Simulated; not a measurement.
# AlP with one Al vacancy: a line through a two-coordinate scan

Aim: follow the energy of AlP with one Al vacancy (15 atoms in the cell, cell charge −3) along one coordinate, shift of Al1 across the path, along [1 0 -1], with the other held at path of Al1 from its site (0) to the vacancy (1), 3.842 Å = 0.375.

The COD entry's cell or inner coordinates are ideal or old and differ from later refinements, so a difference from it is no clean test against experiment.

Method: DFT LDA, scalar-relativistic, plane waves, PAW.

1 further run of the same task is left out (set aside as unsound or not needed).

## (1) Starting point

Symmetry: F-43m, No. 216, cubic system. The conventional cell has a = 5.434 Å, b = 5.434 Å, c = 5.434 Å, α = 90.00°, β = 90.00°, γ = 90.00°. Al (site symmetry -43m) has 4 P at 2.35 Å as nearest neighbours. P (site symmetry -43m) has 4 Al at 2.35 Å as nearest neighbours.

Coordinates:

```cif
data_structure
_symmetry_space_group_name_H-M 'P 1'
_symmetry_Int_Tables_number 1
_cell_length_a 3.8423
_cell_length_b 3.8423
_cell_length_c 3.8423
_cell_angle_alpha 60.000
_cell_angle_beta 60.000
_cell_angle_gamma 60.000
_cell_volume 40.11
loop_
_atom_site_label
_atom_site_type_symbol
_atom_site_fract_x
_atom_site_fract_y
_atom_site_fract_z
_atom_site_occupancy
Al1 Al 0.00000 0.00000 0.00000 1
P1 P 0.75000 0.75000 0.75000 1
```

This cell was relaxed beforehand with the same method: volume 20.06 Å³/atom, gap on the mesh 1.42 eV.

## (2) The scan

Atoms count from 1 in the order of the input.

An atom moved over a plane that holds its own site and a neighbouring vacancy.

- path of Al1 from its site (0) to the vacancy (1), 3.842 Å: 11 values from −0.125 to 1.125
- shift of Al1 across the path, along [1 0 -1]: 9 values from −0.500 to 0.500 Å

Nothing else is relaxed (all other atoms held at the sites of the perfect crystal). Points are written as (first, second).

## (3) Grid point (0.375, −0.500 Å)

Input file input.yaml:

```yaml
crystal:
  lattice:
    - [0.0, -5.4338979818, -5.4338979818]
    - [-5.4338979818, -5.4338979818, 0.0]
    - [-5.4338979818, 0.0, -5.4338979818]
  atoms:
    - { symbol: Al, position: [0.4349355855, 0.3125, 0.0650644145] }
    - { symbol: Al, position: [0.5, 0.0, 0.5] }
    - { symbol: Al, position: [0.5, 0.5, 0.5] }
    - { symbol: Al, position: [1.0, 0.0, 0.0] }
    - { symbol: Al, position: [1.0, 0.5, 0.0] }
    - { symbol: Al, position: [1.0, 0.0, 0.5] }
    - { symbol: Al, position: [1.0, 0.5, 0.5] }
    - { symbol: P, position: [0.125, 0.125, 0.125] }
    - { symbol: P, position: [0.125, 0.625, 0.125] }
    - { symbol: P, position: [0.125, 0.125, 0.625] }
    - { symbol: P, position: [0.125, 0.625, 0.625] }
    - { symbol: P, position: [0.625, 0.125, 0.125] }
    - { symbol: P, position: [0.625, 0.625, 0.125] }
    - { symbol: P, position: [0.625, 0.125, 0.625] }
    - { symbol: P, position: [0.625, 0.625, 0.625] }
total_charge: -3
basis:
  ecutwfc: 420
kpoints:
  mp_grid: { grid: [4, 4, 4] }
hamiltonian:
  xc: lda
  pseudopotentials: { kind: paw, paw: { folder: soft_1 } }
scf:
  occupations: { method: gaussian, width: 0.05 }
output:
  forces: true
  stress: true
  eigenvalues: true
  write_density: true
  write_potential: true
  elf: true
  volumetric_format: npy
```

Run with:

```console
> dft run input.yaml --threads 4 --pin off --max-ram 8192MiB --backend cpu --events-out ev --progress --plain --runs-dir out
```

Log (excerpt; [...] marks lines left out):

```text
Warning: <dir> the record states the generating functional pbe (its physics header spells it `PBE`), which answers neither for hamiltonian.xc's functional nor for the lda family's — results may be inconsistent (PPs are generated against a specific XC)
[...]
Warning: RAYON_NUM_THREADS=4 ignored (pool sized by the plan → 4); use --threads N
[...]
Pseudopotentials: kind: paw
Pseudopotential: Al, paw, valence charge 3, recommended cutoff 420 eV (normal), <dir>
Pseudopotential: P, paw, valence charge 5, recommended cutoff 420 eV (normal), <dir>
Functional definition: SPW92
[...]
Crystal: 15 atoms, lattice volume = 320.896 Å³
Basis set: ecut = 420 eV, 6231 PW (Γ)
Bands: 47, of which v1, the nominal top of the filled ones, is band 32 counted from 1 (31 counted from 0)
Symmetry: 1 space group operations
Space group: P1 (ITA 1), of the structure as read, at distance tolerance 6.8e-5 Å
k-points: 36 of 64 (time reversal used)
[...]
SCF iter   1: F=—  HF=-9379.855168 eV  |F-HF|=—  |Δ(HF+E_count)|=         —  Δρ=4.53e-2  dr2=9.98e0  ethr=3.10e-3  ⟨swp⟩=11.1  Hψ=11561  notcnv=0  defer=42
[...]
SCF iter  10: F=-9376.340514 eV  HF=-9376.340514 eV  |F-HF|=2.54e-8  |Δ(HF+E_count)|=   7.00e-8  Δρ=1.93e-6  dr2=3.77e-8  ethr=1.56e-10  ⟨swp⟩=26.3  Hψ=18836  notcnv=0
[...]
SCF converged after 10 iterations
Free energy (F): -9376.340514 eV
[...]
E sigma→0 (E₀):  -9376.337680 eV
Entropy (-TS):   -0.005667 eV (-0.378 meV/atom)
Fermi energy:    5.756055 eV
[...]
--- Forces (eV/Å), atoms counted from 1 ---
  atom   1  Al   -16.52297260    -0.48106826    32.79901062
  atom   2  Al     0.01900969    -0.40150562    -1.02388913
  atom   3  Al     1.21747364    -1.04155380     0.08641157
  atom   4  Al    -0.47435918    -0.28826401    -0.65658510
  atom   5  Al    -0.94594601     1.49838441     0.62160827
  atom   6  Al     0.03575341     0.31453999     1.21941911
  atom   7  Al    -0.42141621     0.14853260     0.73585283
  atom   8  P      0.19915542    -0.55749915    -0.45570497
[...]
--- Stress (GPa, compression-positive) ---
       -0.107778      -0.843523     -10.697472
       -0.843523      -6.335877       0.097671
      -10.697471       0.097670      17.126073
  P = ⅓ Tr σ = 3.5608 GPa (35.608 kbar)
--- Band table (eV; the first three rows and the last of 36) ---
[...]
```

Run time: 14 s. Hardware: 4 threads of Intel Xeon Platinum 8488C (Sapphire Rapids), shared host; peak memory 0.94 GiB.

Density in a lattice plane of the grid's cell (edges 7.68 and 7.68 Å, at 0.125 of the third edge), which holds P.

Values in e/Å³, 12 rows by 12 columns:
```
0.17 0.18 0.16 0.14 0.08 0.05 0.05 0.08 0.13 0.14 0.15 0.17
0.33 0.25 0.10 0.05 0.04 0.08 0.15 0.13 0.06 0.04 0.06 0.16
0.53 0.70 0.31 0.08 0.05 0.14 0.46 0.59 0.28 0.07 0.05 0.15
0.57 0.35 0.61 0.31 0.10 0.16 0.58 0.36 0.64 0.31 0.10 0.15
0.43 0.70 0.37 0.70 0.25 0.18 0.43 0.66 0.34 0.69 0.26 0.17
0.23 0.44 0.56 0.53 0.32 0.17 0.25 0.44 0.57 0.53 0.33 0.18
0.17 0.18 0.16 0.16 0.17 0.18 0.17 0.19 0.18 0.17 0.18 0.19
0.34 0.26 0.10 0.06 0.08 0.19 0.32 0.24 0.10 0.06 0.07 0.17
0.54 0.69 0.32 0.09 0.08 0.24 0.62 0.68 0.30 0.08 0.05 0.17
0.57 0.37 0.59 0.30 0.10 0.23 0.83 0.43 0.60 0.31 0.10 0.17
0.43 0.67 0.38 0.59 0.15 0.12 0.50 0.88 0.35 0.67 0.25 0.19
0.24 0.43 0.58 0.45 0.15 0.06 0.12 0.39 0.60 0.51 0.31 0.17
```
Columns run along the first of these edges and rows up along the second, over one cell in 12 and 12 even steps from the bottom left corner. Atoms in the plane (fractional): P at (0.12, 0.12), P at (0.12, 0.62), P at (0.62, 0.12), P at (0.62, 0.62).

ELF in the same plane.

Values, 12 rows by 12 columns:
```
0.30 0.44 0.53 0.58 0.27 0.07 0.08 0.16 0.43 0.45 0.40 0.32
0.85 0.70 0.21 0.08 0.06 0.30 0.69 0.53 0.12 0.05 0.09 0.47
0.84 0.88 0.70 0.19 0.07 0.58 0.88 0.90 0.78 0.25 0.06 0.47
0.76 0.03 0.42 0.71 0.19 0.52 0.79 0.07 0.49 0.74 0.24 0.47
0.87 0.59 0.09 0.88 0.70 0.44 0.84 0.51 0.04 0.85 0.72 0.41
0.62 0.86 0.74 0.83 0.83 0.29 0.69 0.86 0.74 0.83 0.84 0.31
0.30 0.40 0.45 0.44 0.42 0.30 0.28 0.51 0.58 0.55 0.51 0.38
0.84 0.72 0.22 0.07 0.12 0.44 0.76 0.62 0.20 0.09 0.12 0.48
0.84 0.86 0.71 0.24 0.15 0.63 0.80 0.81 0.67 0.17 0.08 0.51
0.75 0.08 0.45 0.74 0.21 0.65 0.85 0.08 0.40 0.69 0.22 0.53
0.85 0.53 0.10 0.88 0.53 0.31 0.89 0.65 0.03 0.86 0.67 0.49
0.70 0.85 0.81 0.87 0.68 0.11 0.43 0.86 0.78 0.80 0.80 0.29
```
Columns run along the first of these edges and rows up along the second, over one cell in 12 and 12 even steps from the bottom left corner. Atoms in the plane (fractional): P at (0.12, 0.12), P at (0.12, 0.62), P at (0.62, 0.12), P at (0.62, 0.62).

Both are smooth fields of the valence electrons: close to the nuclei they are not physical.

Maxima of ELF outside the ion cores: 0.94 on the P–Al line, 1.2 Å from P; 0.94 between the atoms, 1.0 Å from P.

## (4) Point (0.375, −0.375 Å)

input.yaml, as its differences from that of step 3:

```diff
@@ -6,3 +6,3 @@
   atoms:
-    - { symbol: Al, position: [0.4349355855, 0.3125, 0.0650644145] }
+    - { symbol: Al, position: [0.4512016891, 0.3125, 0.0487983109] }
     - { symbol: Al, position: [0.5, 0.0, 0.5] }
```

Run with:

```console
> dft run input.yaml --threads 4 --pin off --max-ram 8192MiB --backend cpu --events-out ev --progress --plain --runs-dir out
```

Log:

```text
Warning: <dir> the record states the generating functional pbe (its physics header spells it `PBE`), which answers neither for hamiltonian.xc's functional nor for the lda family's — results may be inconsistent (PPs are generated against a specific XC)
Warning: <dir> the record states the generating functional pbe (its physics header spells it `PBE`), which answers neither for hamiltonian.xc's functional nor for the lda family's — results may be inconsistent (PPs are generated against a specific XC)
Warning: RAYON_NUM_THREADS=4 ignored (pool sized by the plan → 4); use --threads N
Engine: dft, x86_64-unknown-linux-gnu
Pseudopotentials: kind: paw
Pseudopotential: Al, paw, valence charge 3, recommended cutoff 420 eV (normal), <dir>
Pseudopotential: P, paw, valence charge 5, recommended cutoff 420 eV (normal), <dir>
Functional definition: SPW92
  exchange = slater_x
  correlation = pw_c
Crystal: 15 atoms, lattice volume = 320.896 Å³
Basis set: ecut = 420 eV, 6231 PW (Γ)
Bands: 47, of which v1, the nominal top of the filled ones, is band 32 counted from 1 (31 counted from 0)
Symmetry: 1 space group operations
Space group: P1 (ITA 1), of the structure as read, at distance tolerance 6.8e-5 Å
k-points: 36 of 64 (time reversal used)
Non-local potential: Al, projectors of the file, l = 0: 2, l = 1: 2, l = 2: 1
Non-local potential: P, projectors of the file, l = 0: 2, l = 1: 2, l = 2: 1
PAW form: soft (Blöchl's): semilocal exchange-correlation on the pseudo side does not see the compensation charge
PAW frozen core: Al, regenerated for the run's functional, and the local potential with it (the file was generated under x = pbe(κ = 0.804, μ = 0.2195149727645171), c = pbe(β = 0.06672455060314922))
PAW frozen core: P, regenerated for the run's functional, and the local potential with it (the file was generated under x = pbe(κ = 0.804, μ = 0.2195149727645171), c = pbe(β = 0.06672455060314922))
PAW one-centre angular grid: Al, 110 points (default); XC on 64 Gauss nodes
PAW one-centre angular grid: P, 110 points (default); XC on 64 Gauss nodes
Initial density: superposition of atomic densities (chi_scale 0.1, normalization cell, long waves kept (reshape's long-wave potential 0.02 eV rms))
Initial wavefunctions: pseudopotential atomic-orbital guess
Functional: x = slater, c = lda
SCF iter   1: F=—  HF=-9378.587640 eV  |F-HF|=—  |Δ(HF+E_count)|=         —  Δρ=4.60e-2  dr2=1.01e1  ethr=3.10e-3  ⟨swp⟩=11.0  Hψ=11669  notcnv=0  defer=37
preconditioner: auto → Resta (q_TF=auto, 2.085 Å⁻¹)  ε∞=4.9  [insulator: Δε(μ)=0.131 eV  Ē_g=8.386 eV  σ=0.050 eV  W_gap=0.93  n_scr=58 (ndim 8)  ℏωp=16.6 eV  f_vac=0.000  D(μ)=0.19/eV (n_scr^D=0)  ε∞_Penn≈4.9]
SCF iter   2: F=—  HF=-9375.570950 eV  |F-HF|=—  |Δ(HF+E_count)|=    3.02e0  Δρ=2.13e-2  dr2=1.59e0  ethr=3.10e-3  ⟨swp⟩=3.2  Hψ=3626  notcnv=0  defer=297
preconditioner: auto → Kerker (q_TF=auto, 2.085 Å⁻¹)  [metal: Δε(μ)=0.049 eV  Ē_g=8.168 eV  σ=0.050 eV  W_gap=0.49  n_scr=58 (ndim 8)  ℏωp=16.6 eV  f_vac=0.000  D(μ)=2.13/eV (n_scr^D=8)]
SCF iter   3: F=—  HF=-9375.024817 eV  |F-HF|=—  |Δ(HF+E_count)|=   5.46e-1  Δρ=5.94e-3  dr2=1.34e-1  ethr=2.48e-3  ⟨swp⟩=2.7  Hψ=2594  notcnv=0  defer=297
SCF iter   4: F=—  HF=-9374.992599 eV  |F-HF|=—  |Δ(HF+E_count)|=   3.22e-2  Δρ=1.34e-3  dr2=1.27e-2  ethr=2.09e-4  ⟨swp⟩=3.6  Hψ=2938  notcnv=0  defer=273
SCF iter   5: F=—  HF=-9374.990918 eV  |F-HF|=—  |Δ(HF+E_count)|=   1.68e-3  Δρ=4.92e-4  dr2=2.37e-3  ethr=1.99e-5  ⟨swp⟩=2.4  Hψ=2410  notcnv=0  defer=273
SCF iter   6: F=—  HF=-9374.990540 eV  |F-HF|=—  |Δ(HF+E_count)|=   3.78e-4  Δρ=1.94e-4  dr2=3.28e-4  ethr=3.71e-6  ⟨swp⟩=2.7  Hψ=2362  notcnv=0  defer=273
SCF iter   7: F=—  HF=-9374.990480 eV  |F-HF|=—  |Δ(HF+E_count)|=   6.00e-5  Δρ=6.08e-5  dr2=4.87e-5  ethr=5.13e-7  ⟨swp⟩=2.2  Hψ=2375  notcnv=0  defer=273
SCF iter   8: F=—  HF=-9374.990433 eV  |F-HF|=—  |Δ(HF+E_count)|=   4.69e-5  Δρ=1.95e-5  dr2=3.25e-6  ethr=7.60e-8  ⟨swp⟩=2.9  Hψ=2793  notcnv=0  defer=273
SCF iter   9: F=—  HF=-9374.990433 eV  |F-HF|=—  |Δ(HF+E_count)|=   5.47e-7  Δρ=6.33e-6  dr2=4.13e-7  ethr=5.07e-9  ⟨swp⟩=2.3  Hψ=2545  notcnv=0  defer=273
SCF iter  10: F=-9374.990433 eV  HF=-9374.990433 eV  |F-HF|=1.97e-8  |Δ(HF+E_count)|=   7.49e-8  Δρ=1.77e-6  dr2=3.10e-8  ethr=1.56e-10  ⟨swp⟩=26.7  Hψ=19071  notcnv=0
SCF 1 converged in 10 iterations: F = -9374.990433 eV  dr2 = 3.10e-8
SCF converged after 10 iterations
Free energy (F): -9374.990433 eV
Harris-Foulkes:  -9374.990433 eV  (|F-HF|=1.97e-8)
Internal energy: -9374.985313 eV  (E = F + TS)
E sigma→0 (E₀):  -9374.987873 eV
Entropy (-TS):   -0.005119 eV (-0.341 meV/atom)
Fermi energy:    5.768164 eV
--- Per-component energies (eV) ---
  E_band       = 4.848617
  E_kinetic    = 753.162809
  E_local      = -712.565833  (includes V_loc(G=0)·N_el)
  E_nonlocal   = 364.201329
  E_hartree    = 215.463576
  E_xc         = -867.589254
  E_vxc        = -731.950947  (∫ρ·V_xc dr)
  E_paw        = -7357.523862  (= ΣΔE_a)
  E_vpaw       = -98.926355  (= ΣTr[D̂ρ^β])
  E_aug_tail   = -0.000030  (compensation charges beyond the density's cutoff)
  E_ewald      = -1771.462878
  E_core_change = 1.328829  (= ΣΔE_core)
  E_smearing   = -0.005119  (= −TS)
  E_closure    = -0.000000  (closes the sum)
  E_deformation_potential = -34.496306  (in the stress; not in F)
  Σ components = -9374.990433   (vs F -9374.990433, Δ=0.00e0)
--- Forces (eV/Å), atoms counted from 1 ---
  atom   1  Al   -17.12293900    -2.90634754    38.42104417
  atom   2  Al    -0.04962416    -0.38119518    -1.03040808
  atom   3  Al     1.25019258    -1.04258702     0.14362441
  atom   4  Al    -0.43881946    -0.26915013    -0.76882355
  atom   5  Al    -0.96431132     1.46440449     0.54426249
  atom   6  Al     0.07285669     0.28558485     1.21839244
  atom   7  Al    -0.35442394     0.07495565     0.72889490
  atom   8  P      0.24154812    -0.50660324    -0.39808517
  atom   9  P      0.83969325     0.08057932    -0.77986737
  atom  10  P      0.03811662     0.00934854     0.06459492
  atom  11  P      0.01229944    -0.06303914    -0.12494937
  atom  12  P     17.03440113     2.20683253   -37.44561614
  atom  13  P     -0.05690600    -0.04798803     0.05768417
  atom  14  P     -0.22237616     0.38865954    -0.20568868
  atom  15  P     -0.27969783     0.70654286    -0.42507424
  max |Σ_I F_I| component: 1.51e-5 eV/Å
--- Stress (GPa, compression-positive) ---
       -0.982755      -0.028179     -10.911604
       -0.028179      -6.357456      -1.390091
      -10.911604      -1.390092      20.727597
  P = ⅓ Tr σ = 4.4625 GPa (44.625 kbar)
--- Band table (eV; the first three rows and the last of 36) ---
  k-point 0: bands = ["-7.5169", "-6.3825", "-5.9370", "-5.5882", "-5.1544", "-4.9028", "-4.4056", "-3.4109", "-2.1228", "-1.7383", "-1.6252", "-1.4669", "-0.9465", "-0.0469", "0.9963", "1.6535", "1.9768", "2.1204", "2.1809", "2.3261", "2.5283", "3.0051", "3.4780", "3.5474", "3.6202", "3.7584", "3.8290", "4.1606", "4.6961", "4.9294", "5.3037", "5.4327", "5.7260", "5.8833", "6.0448", "6.1356", "6.3548", "6.4652", "6.7177", "7.0954", "7.3594", "7.9261", "8.1806", "8.3680", "8.4806", "8.8568", "8.9726"]
  k-point 1: bands = ["-7.3658", "-6.5078", "-5.9789", "-5.7166", "-5.1703", "-4.9743", "-4.4718", "-3.5138", "-1.8631", "-1.4834", "-1.3395", "-1.0627", "-0.5969", "0.1373", "1.1014", "1.2538", "1.5063", "1.7863", "2.1456", "2.2307", "2.5241", "2.6146", "2.7786", "2.9641", "3.2914", "3.7263", "3.8168", "3.9586", "4.0416", "4.6778", "5.2716", "5.4804", "5.8837", "6.0580", "6.3611", "6.4566", "7.0381", "7.2861", "7.3946", "7.5116", "7.8415", "8.3150", "8.4405", "8.6406", "8.8401", "8.9444", "9.2532"]
  k-point 2: bands = ["-7.0205", "-6.8822", "-5.9273", "-5.8786", "-5.1629", "-5.0437", "-4.5352", "-3.6039", "-1.5286", "-1.1952", "-1.0356", "-0.6881", "0.0866", "0.5248", "0.6227", "0.9628", "1.1550", "1.2493", "1.8152", "2.1155", "2.3470", "2.3646", "2.6810", "2.8198", "3.0766", "3.2494", "3.6356", "3.7523", "3.8680", "4.0943", "5.2527", "5.6339", "5.8254", "6.4570", "6.6548", "6.6868", "7.1930", "7.4629", "7.8747", "8.1901", "8.9837", "9.0975", "9.2208", "9.2661", "9.4814", "9.5568", "9.7154"]
  k-point 35: bands = ["-7.2239", "-6.4572", "-6.2103", "-5.7152", "-5.1485", "-5.1100", "-4.7466", "-3.4898", "-1.5269", "-1.1261", "-0.9230", "-0.4891", "-0.3599", "0.6977", "0.8113", "0.9894", "1.3840", "1.4790", "1.7320", "1.8932", "1.9805", "2.1638", "2.4495", "2.6964", "3.0239", "3.1927", "3.4684", "3.6675", "4.3112", "4.4871", "5.1577", "5.8255", "5.9096", "6.2121", "6.7646", "6.9266", "7.1540", "7.3877", "7.5571", "8.4421", "8.9603", "9.1198", "9.3040", "9.3679", "9.4659", "9.5781", "9.6604"]
```

It took 11 s on 4 threads of Intel Xeon Platinum 8488C (Sapphire Rapids), shared host; peak memory 0.91 GiB.

Density in a lattice plane of the grid's cell (edges 7.68 and 7.68 Å, at 0.125 of the third edge), which holds P.

Ten even steps from '0' (0.04 e/Å³) to '9' (1.01 e/Å³):
```
112222210000001122221111
111100000000000000000111
221100000000000000000012
343210000001222100000012
566521000012455421000012
566653100012566653100012
562146310012562146310012
475127631112465126631112
357657642112356656642111
224555542211234555543211
112222222111112222222111
111100001111111111011111
221100000012221100000012
343210000012343210000012
566521000013576421000012
566653100024786653100013
552146310014883145310012
465126520012597226631112
357656531001259866642112
234555421000023565432111
```
Columns run along the first of these edges and rows up along the second, over one cell in 24 and 20 even steps from the bottom left corner. Atoms in the plane (fractional): P at (0.12, 0.12), P at (0.12, 0.62), P at (0.62, 0.12), P at (0.62, 0.62).

ELF in the same plane.

Values, 12 rows by 12 columns:
```
0.30 0.44 0.53 0.58 0.27 0.07 0.08 0.18 0.46 0.45 0.39 0.32
0.85 0.70 0.21 0.08 0.06 0.29 0.68 0.52 0.12 0.05 0.08 0.47
0.84 0.88 0.70 0.19 0.07 0.58 0.88 0.89 0.77 0.25 0.06 0.47
0.76 0.04 0.42 0.71 0.19 0.52 0.79 0.07 0.49 0.74 0.24 0.47
0.87 0.59 0.09 0.88 0.71 0.44 0.84 0.51 0.04 0.86 0.72 0.41
0.62 0.86 0.74 0.83 0.84 0.29 0.69 0.86 0.74 0.83 0.84 0.31
0.31 0.40 0.45 0.45 0.43 0.30 0.28 0.52 0.58 0.54 0.50 0.38
0.84 0.73 0.22 0.06 0.10 0.42 0.76 0.62 0.20 0.09 0.13 0.49
0.83 0.86 0.72 0.24 0.12 0.61 0.80 0.81 0.67 0.16 0.08 0.52
0.75 0.07 0.46 0.75 0.19 0.63 0.85 0.08 0.40 0.69 0.22 0.54
0.85 0.53 0.10 0.88 0.53 0.30 0.90 0.66 0.03 0.85 0.66 0.50
0.71 0.85 0.81 0.87 0.68 0.11 0.45 0.88 0.79 0.79 0.79 0.29
```
Columns run along the first of these edges and rows up along the second, over one cell in 12 and 12 even steps from the bottom left corner. Atoms in the plane (fractional): P at (0.12, 0.12), P at (0.12, 0.62), P at (0.62, 0.12), P at (0.62, 0.62).

Both are smooth fields of the valence electrons: close to the nuclei they are not physical.

Outside the cores ELF peaks at 0.94 on the P–Al line, 1.2 Å from P; 0.94 between the atoms, 1.0 Å from P.

## (5) Point (0.375, −0.250 Å)

input.yaml, as its differences from that of step 4:

```diff
@@ -6,3 +6,3 @@
   atoms:
-    - { symbol: Al, position: [0.4512016891, 0.3125, 0.0487983109] }
+    - { symbol: Al, position: [0.4674677928, 0.3125, 0.0325322072] }
     - { symbol: Al, position: [0.5, 0.0, 0.5] }
```

Run with:

```console
> dft run input.yaml --threads 4 --pin off --max-ram 8192MiB --backend cpu --events-out ev --progress --plain --runs-dir out
```

Log (excerpt; [...] marks lines left out):

```text
Warning: <dir> the record states the generating functional pbe (its physics header spells it `PBE`), which answers neither for hamiltonian.xc's functional nor for the lda family's — results may be inconsistent (PPs are generated against a specific XC)
[...]
Warning: RAYON_NUM_THREADS=4 ignored (pool sized by the plan → 4); use --threads N
[...]
Pseudopotentials: kind: paw
Pseudopotential: Al, paw, valence charge 3, recommended cutoff 420 eV (normal), <dir>
Pseudopotential: P, paw, valence charge 5, recommended cutoff 420 eV (normal), <dir>
Functional definition: SPW92
[...]
Crystal: 15 atoms, lattice volume = 320.896 Å³
Basis set: ecut = 420 eV, 6231 PW (Γ)
Bands: 47, of which v1, the nominal top of the filled ones, is band 32 counted from 1 (31 counted from 0)
Symmetry: 1 space group operations
Space group: P1 (ITA 1), of the structure as read, at distance tolerance 6.8e-5 Å
k-points: 36 of 64 (time reversal used)
[...]
SCF iter   1: F=—  HF=-9377.539074 eV  |F-HF|=—  |Δ(HF+E_count)|=         —  Δρ=4.65e-2  dr2=1.02e1  ethr=3.10e-3  ⟨swp⟩=11.1  Hψ=12029  notcnv=0  defer=42
[...]
SCF iter   9: F=-9373.878714 eV  HF=-9373.878714 eV  |F-HF|=2.07e-8  |Δ(HF+E_count)|=   6.87e-8  Δρ=2.33e-6  dr2=3.34e-8  ethr=1.56e-10  ⟨swp⟩=27.0  Hψ=21737  notcnv=0
[...]
SCF converged after 9 iterations
Free energy (F): -9373.878714 eV
[...]
E sigma→0 (E₀):  -9373.876230 eV
Entropy (-TS):   -0.004968 eV (-0.331 meV/atom)
Fermi energy:    5.780738 eV
[...]
--- Forces (eV/Å), atoms counted from 1 ---
  atom   1  Al   -16.56486659    -5.89736416    42.99093056
  atom   2  Al    -0.10576803    -0.36966949    -1.03592289
  atom   3  Al     1.28466149    -1.04037912     0.20359275
  atom   4  Al    -0.41217504    -0.24581447    -0.86957529
  atom   5  Al    -0.98362726     1.42937195     0.46864734
  atom   6  Al     0.11176994     0.25264443     1.21989961
  atom   7  Al    -0.28787672    -0.00237338     0.72891544
  atom   8  P      0.28014657    -0.45061868    -0.34668797
[...]
--- Stress (GPa, compression-positive) ---
       -2.116970       0.722601     -10.407268
        0.722601      -6.083564      -3.296433
      -10.407268      -3.296433      23.691634
  P = ⅓ Tr σ = 5.1637 GPa (51.637 kbar)
--- Band table (eV; the first three rows and the last of 36) ---
[...]
```

Run time: 15 s. Hardware: 4 threads of Intel Xeon Platinum 8488C (Sapphire Rapids), shared host; peak memory 0.93 GiB.

[end of part 1 of 2]
